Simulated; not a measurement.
GeAs₂ polymorphs, one row open

Theory: DFT PBE, scalar-relativistic, plane waves, PAW. All cells share a 420 eV cutoff and Γ-centred k meshes spaced at most about 0.3 Å⁻¹ (about 0.25 or finer for metals, 2π included). No spin polarisation.

These are static total energies at zero pressure. Rows are sorted by volume; energies count from the lowest form computed. Coordination counts As atoms around Ge (those within 1.25 times the shortest such distance or 1.15 times the sum of covalent radii; a plus sign parts nearer from farther groups; the shortest distance is added where it is long for a bond). The table shows 7 of 10 forms computed.

| row | form | source | atoms | coordination | V (Å³/atom) | gap on mesh (eV) | ΔE (meV/atom) |
| --- | --- | --- | --- | --- | --- | --- | --- |
| 1 | Ni2In type, P6_3/mmc | invented | 6 | Ge 5+6 | 19.3 | 0 | 445 |
| 2 | P6/mmm | invented | 3 | Ge 12 from 3.2 Å | 19.8 | 0 | 405 |
| 3 | Cmcm | invented | 6 | Ge 6 | 20.1 | 0 | 169 |
| 4 | cubic Laves (C15) type, Fd-3m | invented | 6 | Ge 12 from 3.3 Å | 20.7 | 0 | ? |
| 5 | pyrite type, Pa-3 | invented | 12 | Ge 6 | 21.5 | 0 | 155 |
| 6 | P-3m1 | invented | 6 | Ge 3 | 25.9 | 0 | 55 |
| 7 | Pbam | Materials Project | 24 | Ge 4 | 26.1 | 0.73 | 0 |

The cell of row 4:

```
Ge As
1.0
     0.00000    3.96030    3.96030
     3.96030    0.00000    3.96030
     3.96030    3.96030    0.00000
Ge As
2 4
Direct
  0.50000 0.50000 0.50000
  0.75000 0.75000 0.75000
  0.12500 0.12500 0.12500
  0.62500 0.12500 0.12500
  0.12500 0.12500 0.62500
  0.12500 0.62500 0.12500
```

**Question.** How far above the lowest form does the open row lie?

**Answer.** 0.56 eV/atom, which puts it above row 1, the highest in the table. Counting As atoms around Ge, row 4 has Ge 12 from 3.3 Å and the lowest form (row 7) has Ge 4. The lowest form (row 7) holds As–As chains (shortest 2.52 Å); in row 4 the shortest As–As distance is 2.80 Å, near bonding range too.

Materials Project cells can be hypothetical, and an observed structure of this formula, if there is one, may be missing.

Weakly bound directions are ill-defined at this level, which has no dispersion term (Pbam, P-3m1), and this can change margins and order among such cells. Kohn–Sham gaps at this level usually fall short of measured ones. Cells relaxed within their symmetry can be saddle points. Some structure types and database cells were kept out of the candidates from the start, so a known form may be missing.
